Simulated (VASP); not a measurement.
# Assorted systems: response to an epitaxial strain

PBE with D3(BJ), relaxations at fixed in-plane lattice, VASP 6.6.1. Cutoff, mesh and other numerical settings are chosen for each system.

| System | k mesh | d ln c / d ln a, c relaxed at each in-plane lattice | Biaxial modulus (GPa) |
|---|---|---|---|
| CrO₂ | 11 × 11 × 2 | -0.77 | 375 |
| BaTiO₃ | 4 × 4 × 4 | -1.42 | 267 |
| La₂O₃ | 9 × 9 × 5 | -1.27 | 227 |
| SnS₂ | 10 × 10 × 5 | -0.90 | 147 |
| HfS₂ | 10 × 10 × 5 | -0.38 | 171 |
| Se | 8 × 8 × 6 | -0.55 | 31 |
| CdSe | 8 × 8 × 5 | -0.92 | 78 |
| MgTe | 5 × 5 × 5 | -1.43 | 33 |
| CdTe | 5 × 5 × 5 | -1.41 | 35 |

Limits: noted for CrO₂: a metal's c can move with the k mesh, which wasn't varied here.

## Input for La₂O₃

INCAR.step1:
```
PREC = Accurate
ENCUT = 700
EDIFF = 1E-8
ISMEAR = 0
SIGMA = 0.05
LREAL = F
LASPH = T
NELM = 100
ALGO = Normal
LWAVE = F
LCHARG = F
GGA = PE
IVDW = 12
IBRION = 2
NSW = 60
ISIF = 3
EDIFFG = -0.002
POTIM = 0.5
KPAR = 4
```

INCAR.step2, as INCAR.step1 but for:
```
+ LATTICE_CONSTRAINTS = .FALSE. .FALSE. .TRUE.
```

KPOINTS:
```
Automatic mesh
0
Gamma
  9 9 5
  0 0 0
```

POSCAR.step1:
```
La2O3
1.0
    3.9307778800      0.0000000000      0.0000000000
   -1.9653889400      3.4041535000      0.0000000000
    0.0000000000      0.0000000000      6.1119535200
La O
2 3
Direct
    0.3333333300      0.6666666700      0.2462356800
    0.6666666700      0.3333333300      0.7537643200
    0.0000000000      0.0000000000      0.0000000000
    0.3333333300      0.6666666700      0.6458906500
    0.6666666700      0.3333333300      0.3541093500
```

POSCAR.step2:
```
La2O3
1.0
    3.9185533743      0.0000000000      0.0000000000
   -1.9592766871      3.3935667675      0.0000000000
    0.0000000000      0.0000000000      6.0896490504
La O
2 3
Direct
    0.3333333300      0.6666666700      0.2456363789
    0.6666666700      0.3333333300      0.7543636211
    0.0000000000      1.0000000000      0.0000000000
    0.3333333300      0.6666666700      0.6462261043
    0.6666666700      0.3333333300      0.3537738957
```

POSCAR.step4:
```
La2O3
1.0
    3.8401823068      0.0000000000      0.0000000000
   -1.9200911534      3.3256954322      0.0000000000
    0.0000000000      0.0000000000      6.0896490504
La O
2 3
Direct
    0.3333333300      0.6666666700      0.2456363789
    0.6666666700      0.3333333300      0.7543636211
    0.0000000000      1.0000000000      0.0000000000
    0.3333333300      0.6666666700      0.6462261043
    0.6666666700      0.3333333300      0.3537738957
```

POSCAR.step6:
```
La2O3
1.0
    3.8793678405      0.0000000000      0.0000000000
   -1.9396839203      3.3596310998      0.0000000000
    0.0000000000      0.0000000000      6.0896490504
La O
2 3
Direct
    0.3333333300      0.6666666700      0.2456363789
    0.6666666700      0.3333333300      0.7543636211
    0.0000000000      1.0000000000      0.0000000000
    0.3333333300      0.6666666700      0.6462261043
    0.6666666700      0.3333333300      0.3537738957
```

POSCAR.step8:
```
La2O3
1.0
    3.9577389080      0.0000000000      0.0000000000
   -1.9788694540      3.4275024352      0.0000000000
    0.0000000000      0.0000000000      6.0896490504
La O
2 3
Direct
    0.3333333300      0.6666666700      0.2456363789
    0.6666666700      0.3333333300      0.7543636211
    0.0000000000      1.0000000000      0.0000000000
    0.3333333300      0.6666666700      0.6462261043
    0.6666666700      0.3333333300      0.3537738957
```

POSCAR.step10:
```
La2O3
1.0
    3.9969244418      0.0000000000      0.0000000000
   -1.9984622209      3.4614381029      0.0000000000
    0.0000000000      0.0000000000      6.0896490504
La O
2 3
Direct
    0.3333333300      0.6666666700      0.2456363789
    0.6666666700      0.3333333300      0.7543636211
    0.0000000000      1.0000000000      0.0000000000
    0.3333333300      0.6666666700      0.6462261043
    0.6666666700      0.3333333300      0.3537738957
```

Commands (each step's output is kept before the next begins):
```
cat potpaw_PBE.64/La/POTCAR potpaw_PBE.64/O/POTCAR > POTCAR
cp INCAR.step1 INCAR
cp POSCAR.step1 POSCAR
mpirun -np 4 vasp_std > vasp.out
# POSCAR: the relaxed cell with a and b scaled by 1
cp INCAR.step2 INCAR
cp POSCAR.step2 POSCAR
mpirun -np 4 vasp_std > vasp.out
cp CONTCAR POSCAR
mpirun -np 4 vasp_std > vasp.out
# POSCAR: the relaxed cell with a and b scaled by 0.98
cp POSCAR.step4 POSCAR
mpirun -np 4 vasp_std > vasp.out
cp CONTCAR POSCAR
mpirun -np 4 vasp_std > vasp.out
# POSCAR: the relaxed cell with a and b scaled by 0.99
cp POSCAR.step6 POSCAR
mpirun -np 4 vasp_std > vasp.out
cp CONTCAR POSCAR
mpirun -np 4 vasp_std > vasp.out
# POSCAR: the relaxed cell with a and b scaled by 1.01
cp POSCAR.step8 POSCAR
mpirun -np 4 vasp_std > vasp.out
cp CONTCAR POSCAR
mpirun -np 4 vasp_std > vasp.out
# POSCAR: the relaxed cell with a and b scaled by 1.02
cp POSCAR.step10 POSCAR
mpirun -np 4 vasp_std > vasp.out
cp CONTCAR POSCAR
mpirun -np 4 vasp_std > vasp.out
```

Cost: 9 timed runs behind this took 4.6 to 64 min of wall time each (median 6.7 min), on 4 to 8 MPI ranks of various AMD EPYC and Intel Xeon processors. The hosts were shared, so the times are rough.
